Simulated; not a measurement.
# Convergence of TiOs

```
Ti Os
1.0
     3.08000    0.00000    0.00000
     0.00000    3.08000    0.00000
     0.00000    0.00000    3.08000
Ti Os
1 1
Direct
  0.50000 0.50000 0.50000
  0.00000 0.00000 0.00000
```

Atoms are numbered in the order listed.

The cell is COD entry 1537945, as deposited and not checked against the literature; nothing was relaxed.

Spin–orbit coupling is left out, though it moves levels of the heavy atoms by tenths of an eV or more.

Level of theory: DFT, PBE, all-electron LAPW, scalar-relativistic.

Sampling and basis: a Γ-centred 13×13×13 k mesh, Fermi–Dirac smearing of 0.03 eV, basis error target 0.5 meV/atom, no spin polarisation. One setting is then changed at a time.

```tsv
basis error target (meV/atom)	free energy less the base's (meV/atom)	P (GPa)	cutoff chosen (eV)
0.5 (base)	0.0	3.52	297
3	0.4	3.52	243
10	1.4	3.53	209
30	4.5	3.57	180
0.1	-0.1	3.52	349
```

Timing: 5 timed runs behind this (inputs of 2 atoms) took 16 to 53 s of wall time each (median 23 s), on one thread of Intel Xeon Platinum 8488C (Sapphire Rapids), where recorded. Some hosts were shared, so the times are rough. The program was a development build.
